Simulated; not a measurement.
## TiBr₂

```xyz
3
Lattice="3.6290 0.0000 0.0000 -1.8145 3.1428 0.0000 0.0000 0.0000 6.4920" Properties=species:S:1:pos:R:3 pbc="T T T"
Ti    0.0000    0.0000    0.0000
Br    0.0000    2.0952    1.6230
Br    1.8145    1.0476    4.8690
```

Atom numbers follow the list: Ti1, Br2, Br3.

The cell is COD entry 1535971, as deposited and not checked against the literature; nothing was relaxed. Its inner coordinates are ideal values, not refined ones.

Methods: DFT, PBE, all-electron LAPW, scalar-relativistic; DFT, PBE, PAW with the program's default frozen-core files, scalar-relativistic.

For LAPW: a Γ-centred 10×10×5 k mesh, Fermi–Dirac smearing of 0.03 eV, basis error target 1 meV/atom, no spin polarisation. PAW takes a cutoff of 420 eV at this cell. The runs share mesh, smearing and spin set-up. Values come from LAPW unless marked.

```
Pressure at this cell                                                                                                  : -10.0 kbar
Band gap                                                                                                               : none: bands cross the Fermi level, a metal
Stress xx, yy, zz (compression positive)                                                                               : -1.95, -1.95, 0.89 GPa
Largest force                                                                                                          : 0.0043 Ry/bohr on Br2
Density of states at the Fermi level (0.2 eV bin)                                                                      : 2.41 states/eV per cell
Löwdin charges (with 0.16 e of the cell spilling out of the atomic basis, so their sizes and signs hang on that basis) : Ti1 0.58, Br2 -0.21 e
Bader charges (from the PAW run)                                                                                       : Ti1 +1.40, Br2 -0.70 e
Volume per atom                                                                                                        : 24.68 Å³
```

Cost: of two timed runs behind this (inputs of 3 atoms), the shorter needed 22 s of wall time and the longer 33 s, on one thread (processor not recorded). The program was a development build.
